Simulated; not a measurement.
# NbC: trial inputs, part 2 of 2

Aim: change settings of a sound input for NbC at random, sound and unsound, see how each run ends, and step back from each failure until it runs.

DFT PBE, scalar-relativistic, plane waves, PAW for the reference; the trials change it, as their inputs show. The steps go on from the part before.

These settings were drawn at random to show what each does; none of the numbers is a converged property of the crystal.

The input of step 2, to which the differences refer:

```yaml
crystal:
  lattice:
    - [0.0, 2.2540454612, 2.2540454612]
    - [2.2540454612, 0.0, 2.2540454612]
    - [2.2540454612, 2.2540454612, 0.0]
  atoms:
    - { symbol: Nb, position: [0.0, 0.0, 0.0] }
    - { symbol: C, position: [0.5, 0.5, 0.5] }
basis:
  ecutwfc: 420
kpoints:
  mp_grid: { grid: [10, 10, 10] }
hamiltonian:
  xc: pbe
scf:
  occupations: { method: gaussian, width: 0.1 }
output:
  forces: true
  stress: true
  eigenvalues: true
```

### 8 Trial 6

input.yaml, as its differences from that of step 2:

```diff
@@ -2,4 +2,4 @@
   lattice:
+    - [2.2540454612, 0.0, 2.2540454612]
     - [0.0, 2.2540454612, 2.2540454612]
-    - [2.2540454612, 0.0, 2.2540454612]
     - [2.2540454612, 2.2540454612, 0.0]
@@ -10,2 +10,3 @@
   ecutwfc: 420
+  ecutrho_ratio: 2
 kpoints:
@@ -16,2 +17,3 @@
   occupations: { method: gaussian, width: 0.1 }
+  max_iter: 100
 output:
```

Started as:

```sh
$ dft run input.yaml --threads 1 --pin off --max-ram 1331MiB --backend cpu --events-out ev --progress --plain --runs-dir out
```

Log, cut to the lines that bear on the results:

```text
Warning: basis.ecutrho_ratio = 2 (ecutrho = 840 eV) is below the records' recommended 1680 eV
settings of this run that can trade accuracy for cost: basis.ecutrho_ratio < 4. Do not mix this run's numbers with those of runs without the same settings; the input reference describes each key
Warning: RAYON_NUM_THREADS=1 ignored (pool sized by the plan → 1); use --threads N
[...]
Pseudopotentials: kind: paw
Pseudopotential: Nb, paw, valence charge 13, recommended cutoff 420 eV (normal), Nb.paw
Pseudopotential: C, paw, valence charge 4, recommended cutoff 420 eV (normal), C.paw
Functional definition: PBE
[...]
Crystal: 2 atoms, lattice volume = 22.904 Å³
Basis set: ecut = 420 eV, 459 PW (Γ), exchange–correlation on 36×36×36 points (8 copies of the dense FFT grid, shifted against one another)
Bands: 13, of which v1, the nominal top of the filled ones, is band 9 counted from 1 (8 counted from 0)
Symmetry: 48 space group operations
[...]
SCF iter   6: F=-4804.324011 eV  HF=-4804.324011 eV  |F-HF|=2.73e-10  |Δ(HF+E_count)|=   7.79e-9  Δρ=1.64e-6  dr2=4.55e-10  ethr=5.66e-11  ⟨swp⟩=3.1  Hψ=2100  notcnv=0
[...]
SCF converged after 6 iterations
Free energy (F): -4804.324011 eV
[...]
E sigma→0 (E₀):  -4804.323207 eV
Entropy (-TS):   -0.001607 eV (-0.803 meV/atom)
Fermi energy:    18.172801 eV
[...]
--- Forces (eV/Å), atoms counted from 1 ---
  atom   1  Nb     0.00000000    -0.00000000    -0.00000000
  atom   2  C      0.00000000     0.00000000     0.00000000
[...]
--- Stress (GPa, compression-positive) ---
       -4.519914       0.000000      -0.000000
        0.000000      -4.519914       0.000000
        0.000000      -0.000000      -4.519914
  P = ⅓ Tr σ = -4.5199 GPa (-45.199 kbar)
--- Band table (eV; the first three rows and the last of 47) ---
  k-point 0: bands = ["-37.5225", "-13.2608", "-13.2608", "-13.2608", "4.9645", "16.9932", "16.9932", "16.9932", "18.0580", "18.0580", "18.0580", "18.5911", "18.5911"]
[...]
settings of this run that can trade accuracy for cost: basis.ecutrho_ratio < 4. Do not mix this run's numbers with those of runs without the same settings; the input reference describes each key
```

It took 3 s on 1 thread of an x86-64 CPU, shared host; peak memory 0.3 GiB.

The run converges in 6 SCF iterations on 47 irreducible k-points: energy 0.88 meV per atom below the reference, pressure -4.52 GPa, no gap on the mesh. It warns that the density cutoff lies under the recommended one.

### 9 Trial 7

input.yaml, as its differences from that of step 2:

```diff
@@ -11,3 +11,3 @@
 kpoints:
-  mp_grid: { grid: [10, 10, 10] }
+  mp_grid: { grid: [6, 6, 6] }
 hamiltonian:
@@ -16,2 +16,4 @@
   occupations: { method: gaussian, width: 0.1 }
+  n_extra_bands: 3
+  max_iter: 66
 output:
@@ -20 +22,2 @@
   eigenvalues: true
+accuracy: accurate
```

Started as:

```sh
$ dft run input.yaml --threads 1 --pin off --max-ram 1331MiB --backend cpu --events-out ev --progress --plain --runs-dir out
```

Log:

```text
Error: YAML parse error: error: line 23 column 1: unknown variant `accurate`, expected one of low, medium, high
  --> <input>:23:1
   |
21 |   stress: true
22 |   eigenvalues: true
23 | accuracy: accurate
   | ^ unknown variant `accurate`, expected one of low, medium, high
```

Run time: 0.02 s. Hardware: 1 thread, shared host; peak memory 0.05 GiB.

The program refuses the input.

### 10 Trial 7, with the grid and accuracy keys set back

input.yaml, as its differences from that of step 9:

```diff
@@ -22,2 +22 @@
   eigenvalues: true
-accuracy: accurate
```

Started as:

```sh
$ dft run input.yaml --threads 1 --pin off --max-ram 1331MiB --backend cpu --events-out ev --progress --plain --runs-dir out
```

Log, cut to the lines that bear on the results:

```text
[...]
SCF converged after 6 iterations
Free energy (F): -4804.331514 eV
[...]
E sigma→0 (E₀):  -4804.328436 eV
Entropy (-TS):   -0.006157 eV (-3.079 meV/atom)
Fermi energy:    18.229473 eV
[...]
--- Forces (eV/Å), atoms counted from 1 ---
  atom   1  Nb    -0.00000000     0.00000000    -0.00000000
  atom   2  C      0.00000000    -0.00000000     0.00000000
[...]
--- Stress (GPa, compression-positive) ---
       -4.763431       0.000000      -0.000000
       -0.000000      -4.763431       0.000000
       -0.000000       0.000000      -4.763431
  P = ⅓ Tr σ = -4.7634 GPa (-47.634 kbar)
--- Band table (eV; the first three rows and the last of 16) ---
  k-point 0: bands = ["-37.4880", "-13.2291", "-13.2291", "-13.2291", "4.9490", "17.0088", "17.0088", "17.0088", "18.0324", "18.0324", "18.0324", "18.6086"]
[...]
```

Run time: 1.4 s. Hardware: 1 thread of an x86-64 CPU, shared host; peak memory 0.28 GiB.

The run converges in 6 SCF iterations on 16 irreducible k-points: energy 3.50 meV per atom below the reference, pressure -4.76 GPa, no gap on the mesh.

### 11 Trial 8

The input, input.yaml:

```yaml
crystal:
  lattice:
    - [0.0, 2.3408235525, 2.3408235525]
    - [2.3408235525, 0.0, 2.3408235525]
    - [2.3408235525, 2.3408235525, 0.0]
  atoms:
    - { symbol: Nb, position: [0.0, 0.0, 0.0] }
    - { symbol: C, position: [0.5, 0.5, 0.5] }
basis:
  ecutwfc: 0
kpoints:
  mp_grid: { grid: [4, 4, 4] }
  band_path: { path: [VBM, CBM], npoints: 5 }
hamiltonian:
  xc: revpbe
scf:
  occupations: { method: gaussian, width: 0.1 }
  convergence: { dr2_threshold: "1e-11 eV" }
  max_iter: 57
output:
  forces: true
  stress: true
  eigenvalues: true
```

Started as:

```sh
$ dft run input.yaml --threads 1 --pin off --max-ram 1331MiB --backend cpu --events-out ev --progress --plain --runs-dir out
```

Log:

```text
Error: invalid value for `basis.ecutwfc`: must be finite and > 0; got 0 eV
```

It took 0.32 s on 1 thread, shared host; peak memory 0.08 GiB.

The program refuses the input.

### 12 Trial 8, with the wavefunction cutoff set back

input.yaml, as its differences from that of step 11:

```diff
@@ -9,3 +9,3 @@
 basis:
-  ecutwfc: 0
+  ecutwfc: 420
 kpoints:
```

Started as:

```sh
$ dft run input.yaml --threads 1 --pin off --max-ram 1331MiB --backend cpu --events-out ev --progress --plain --runs-dir out
```

Log, cut to the lines that bear on the results:

```text
Warning: RAYON_NUM_THREADS=1 ignored (pool sized by the plan → 1); use --threads N
[...]
Pseudopotentials: kind: paw
Pseudopotential: Nb, paw, valence charge 13, recommended cutoff 420 eV (normal), Nb.paw
Pseudopotential: C, paw, valence charge 4, recommended cutoff 420 eV (normal), C.paw
Functional definition: revPBE
[...]
Crystal: 2 atoms, lattice volume = 25.653 Å³
Basis set: ecut = 420 eV, 531 PW (Γ), exchange–correlation on 48×48×48 points (8 copies of the dense FFT grid, shifted against one another)
Bands: 13, of which v1, the nominal top of the filled ones, is band 9 counted from 1 (8 counted from 0)
Symmetry: 48 space group operations
Space group: Fm-3m (ITA 225), of the structure as read, at distance tolerance 2.9e-5 Å
k-points: 8 of 64
[...]
SCF iter   1: F=—  HF=-4809.718755 eV  |F-HF|=—  |Δ(HF+E_count)|=         —  Δρ=8.93e-3  dr2=3.22e-2  ethr=1.77e-3  ⟨swp⟩=5.0  Hψ=542  notcnv=0
[...]
NSCF: frozen V_eff on 5 k-points
NSCF: frozen V_eff on 5 k-points
NSCF: frozen V_eff on 5 k-points
NSCF: frozen V_eff on 5 k-points
NSCF: frozen V_eff on 2 k-points
NSCF: frozen V_eff on 5 k-points
NSCF: frozen V_eff on 2 k-points
WARN: the band path's VBM lies 3.508 eV over its CBM: any gap on the run's own k-points comes from their sampling
NSCF: frozen V_eff on 6 k-points
SCF converged after 7 iterations
Free energy (F): -4809.712829 eV
[...]
E sigma→0 (E₀):  -4809.709188 eV
Entropy (-TS):   -0.007281 eV (-3.640 meV/atom)
Fermi energy:    15.934653 eV
[...]
--- Forces (eV/Å), atoms counted from 1 ---
  atom   1  Nb    -0.00000000    -0.00000000     0.00000000
  atom   2  C      0.00000000    -0.00000000    -0.00000000
[...]
--- Stress (GPa, compression-positive) ---
      -25.816683      -0.000000       0.000000
       -0.000000     -25.816683       0.000000
        0.000000      -0.000000     -25.816683
  P = ⅓ Tr σ = -25.8167 GPa (-258.167 kbar)
--- Band table (eV; the first three rows and the last of 8) ---
  k-point 0: bands = ["-39.9643", "-15.7535", "-15.7535", "-15.7535", "3.4043", "14.9842", "14.9842", "14.9842", "16.0194", "16.0194", "16.0194", "16.3028", "16.3028"]
[...]
```

Wall time 3.9 s (1 thread of an x86-64 CPU, shared host); peak memory 0.28 GiB.

The run converges in 7 SCF iterations on 8 irreducible k-points: pressure -25.82 GPa, no gap on the mesh.

### 13 Summary of the trials

This closing draws on all 2 parts.

```
trial                                                                                                                    keys drawn  first outcome                    set back  last run, energy against the reference (per atom)  its CPU time
    1                                                                                                   the mixing, the occupations      converged                        none                                           0.10 meV         2.5 s
    2                                                                      the band count, the wavefunction cutoff, the occupations      converged                        none                                            5.75 eV         1.5 s
    3                                                       the wavefunction cutoff, the density cutoff, the grid and accuracy keys      converged                        none                                           41.0 meV         1.9 s
    4                                                                                                                  the k-points      converged                        none                                           88.0 meV         1.1 s
    5  the Hubbard term, the band count, the charge, the wavefunction cutoff, the k-points, the mixing, the occupations, the solver      converged                        none                                                n/a         3.2 s
    6                                                                             the structure, the SCF limits, the density cutoff      converged                        none                                          -0.88 meV         2.9 s
    7                                                                      the band count, the k-points, the grid and accuracy keys        refused  the grid and accuracy keys                                          -3.50 meV         1.3 s
    8                                the structure, the wavefunction cutoff, the SCF limits, the k-points, the task, the functional        refused     the wavefunction cutoff                                                n/a         3.8 s
```

Of the 8 drawn inputs in this table 6 converged at once. Energies (at zero smearing) are compared only where functional, U, dispersion, potentials, charge, fields and number of atoms are the reference's. Settings here are deliberately varied, not converged.
